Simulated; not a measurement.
Band structure of Ti₂Sn

```yaml
crystal:
  lattice:
    - [4.65300, 0.00000, 0.00000]
    - [-2.32650, 4.02962, 0.00000]
    - [0.00000, 0.00000, 5.70000]
  atoms:
    - { symbol: Ti, position: [0.33333, 0.66667, 0.75000] }
    - { symbol: Ti, position: [0.66667, 0.33333, 0.25000] }
    - { symbol: Ti, position: [0.00000, 0.00000, 0.00000] }
    - { symbol: Ti, position: [0.00000, 0.00000, 0.50000] }
    - { symbol: Sn, position: [0.33333, 0.66667, 0.25000] }
    - { symbol: Sn, position: [0.66667, 0.33333, 0.75000] }
```

Atom numbers follow the list: Ti1, Ti2, Ti3, Ti4, Sn5, Sn6.

The cell comes from COD entry 1527932, which wasn't checked; take it as a given geometry.

Spin–orbit coupling is left out, though it moves levels of the heavy atoms by tenths of an eV or more.

Level of theory: DFT, PBE, all-electron LAPW, scalar-relativistic.

Numerical set-up: a Γ-centred 7×7×5 k mesh, Fermi–Dirac smearing of 0.05 eV, basis error target 1 meV/atom, no spin polarisation.

Points in fractions of the reciprocal vectors of this cell: Γ (0, 0, 0), M (0.5, 0, 0), K (0.333, 0.333, 0), A (0, 0, 0.5), L (0.5, 0, 0.5), H (0.333, 0.333, 0.5). The path joins them by straight lines in the order Γ–M–K–Γ–A–L–H–A–L; legs that retrace an earlier one aren't tabulated. Energies are in eV from the top of the valence band.

**Question.** Metal or insulator at this level of theory?

**Answer.** An insulator or semiconductor: gap 0.12 eV (so small a gap may close at points that the mesh and path miss).

**Question.** Tabulate bands 44 to 49, counted from the lowest band of the run, along the path.

**Answer.** 
```
k (1/Å)  point  band 44  band 45  band 46  band 47  band 48  band 49
   0.00      Γ    -1.14    -0.80    -0.80     0.98     0.98     1.35
   0.19           -1.01    -0.85    -0.79     0.91     0.92     1.25
   0.39           -0.89    -0.75    -0.48     0.74     0.75     0.92
   0.58           -0.67    -0.65    -0.16     0.50     0.51     0.59
   0.78      M    -0.61    -0.51    -0.01     0.36     0.37     0.58
   0.89           -0.67    -0.59    -0.03     0.39     0.44     0.56
   1.00           -1.01    -0.51    -0.09     0.44     0.52     0.57
   1.12           -0.77    -0.41    -0.22     0.51     0.52     0.62
   1.23      K    -0.67    -0.32    -0.32     0.53     0.59     0.59
   1.45           -0.84    -0.47    -0.28     0.43     0.45     0.67
   1.68           -0.87    -0.82    -0.40     0.61     0.69     0.76
   1.90           -0.94    -0.91    -0.74     0.89     0.90     1.21
   2.13      Γ    -1.14    -0.80    -0.80     0.98     0.98     1.35
   2.27           -1.00    -0.78    -0.78     0.97     1.04     1.04
   2.41           -0.79    -0.73    -0.73     0.43     1.21     1.21
   2.54           -0.67    -0.66    -0.66     0.39     1.27     1.47
   2.68      A    -0.63    -0.63    -0.63     0.78     0.78     1.77
   2.88           -0.60    -0.57    -0.57     0.83     0.83     1.55
   3.07           -0.50    -0.49    -0.49     0.70     0.70     1.25
   3.27           -0.51    -0.38    -0.38     0.46     0.46     0.93
   3.46      L    -0.55    -0.32    -0.32     0.37     0.37     0.79
   3.57           -0.49    -0.30    -0.30     0.31     0.31     0.84
   3.69           -0.39    -0.26    -0.26     0.23     0.23     0.85
   3.80           -0.32    -0.24    -0.24     0.21     0.21     0.80
   3.91      H    -0.29    -0.24    -0.24     0.21     0.21     0.77
   4.14           -0.39    -0.28    -0.28     0.29     0.29     0.91
   4.36           -0.50    -0.42    -0.42     0.62     0.62     1.15
   4.59           -0.59    -0.56    -0.56     0.83     0.83     1.51
   4.81      A    -0.63    -0.63    -0.63     0.78     0.78     1.77
```

Kohn–Sham gaps of semilocal functionals usually fall short of measured ones.

Run time: the run behind this (6 atoms in its input) took 17 s on 2 threads (processor not recorded). The program was a development build.
